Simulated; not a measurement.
The system is MoSeS, a slab with vacuum.

```xyz
6
Lattice="3.2498 0.0000 0.0000 -1.6249 2.8144 0.0000 0.0000 0.0000 22.1820" Properties=species:S:1:pos:R:3 pbc="T T T"
Mo    1.6249    0.9381    9.9881
Mo    0.0000    1.8763    3.3626
Se    0.0000    1.8763    8.3087
Se    0.0000    1.8763   11.6663
S     1.6249    0.9381    4.8952
S     1.6249    0.9381    1.8310
```

Base run:

| Property | Result |
| --- | --- |
| Program | unnamed code |
| Functional | r2SCAN |
| Potentials or basis | built-in PAW |
| Cutoff | 500 eV (not typed: the program's choice for these potentials) |
| k mesh | 9 × 9 × 2 |
| Occupations | fermi-dirac, width 0.05 eV |
| Spin | no spin polarisation |

Its results: band gap on the k mesh 0.76 eV, direct; largest force 0.026 eV/Å.

The run is repeated on the same cell with these changes: functional from r2SCAN to PBEsol; cutoff from 500 eV (not typed: the program's choice for these potentials) to 420 eV (not typed: the program's choice for these potentials); spin from no spin polarisation to spin-orbit coupling, no magnetisation; potential files from those of the base run to others of the same set. What comes out?

Band gap on the k mesh 0.61 eV, direct; largest force 0.174 eV/Å.

Several settings changed at once, so the effect can't be laid on one alone.

Caveats: the PAW data sets come from PBE, with cores solved anew for the run's functional, which leaves a small shift of forces and pressure.

Wall time of the runs with 6 atoms in the input: r2SCAN band structure, 1.7 min on 2 threads of Arm Neoverse V1; PBEsol band structure with spin-orbit coupling, 9.5 min on 2 threads of Arm Neoverse N1. The times give a sense of scale, and aren't a controlled comparison. The hosts were shared with other jobs. The program was a development build.
